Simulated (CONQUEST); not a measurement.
LiBr under changes of volume

One of the cells (20.812 Å³/atom); the others are scaled copies at fixed shape and fractional positions:

```
CELL_PARAMETERS angstrom
3.89001 0.00000 0.00000
0.00000 3.89001 0.00000
0.00000 0.00000 5.50130
ATOMIC_POSITIONS crystal
Br 0.00000 0.00000 0.50000
Br 0.50000 0.50000 0.00000
Li 0.00000 0.00000 0.00000
Li 0.50000 0.50000 0.50000
```

- Program: CONQUEST 1.3
- Functional: PBE
- Potentials or basis: PseudoDojo NC PBE, DZP, grid of 40 × 40 × 60 points
- k mesh: 7 × 7 × 5
- Occupations: fermi-dirac, width 0.05 eV
- Spin: no spin polarisation

| volume (Å³/atom) | energy over the lowest point (meV/atom) | pressure (GPa) | gap on the mesh (eV) |
| --- | --- | --- | --- |
| 19.563 | 10.94 | 2.4 | 5.49 |
| 19.979 | 5.84 | 1.6 | 5.38 |
| 20.395 | 2.45 | 1.0 | 5.28 |
| 20.812 | 0.52 | 0.5 | 5.18 |
| 21.228 | 0.00 | -0.1 | 5.09 |
| 21.644 | ? | ? | ? |
| 22.060 | 2.92 | -1.0 | 4.91 |

Problem. What does the run at 21.644 Å³/atom give?

Solution. Energy over the lowest point 0.82 meV/atom; pressure -0.6 GPa; gap on the mesh 5.00 eV.

Worked out: A Birch-Murnaghan fit of order 3 (a polynomial in V^(-2/3)) to the other rows has its minimum at 21.17 Å³/atom with B0 = V·E''(V) = 26 GPa (rough, since the energies scatter). It gives 0.85 meV/atom at 21.644 Å³/atom, against the run's 0.82, and -dE/dV = -0.6 GPa, against -0.6. A straight line through the other rows of the gap, of slope -4.81 eV per unit of ln V, gives 5.00 eV, against the run's 5.00.

Energies are extrapolated to zero smearing.

Caveats: an odd mesh through Γ misses points on the zone boundary, where band edges often lie; the basis of atomic orbitals isn't converged, which shifts pressures, moduli and gaps. Spin-orbit coupling on Br is left out.

Run times: 7 timed runs behind this (PBE equation of state) needed 22 to 26 s of wall time each (median 25 s), on one thread of Intel Xeon 6975P-C (Granite Rapids). Launch command: `Conquest`. The hosts were shared with other jobs.
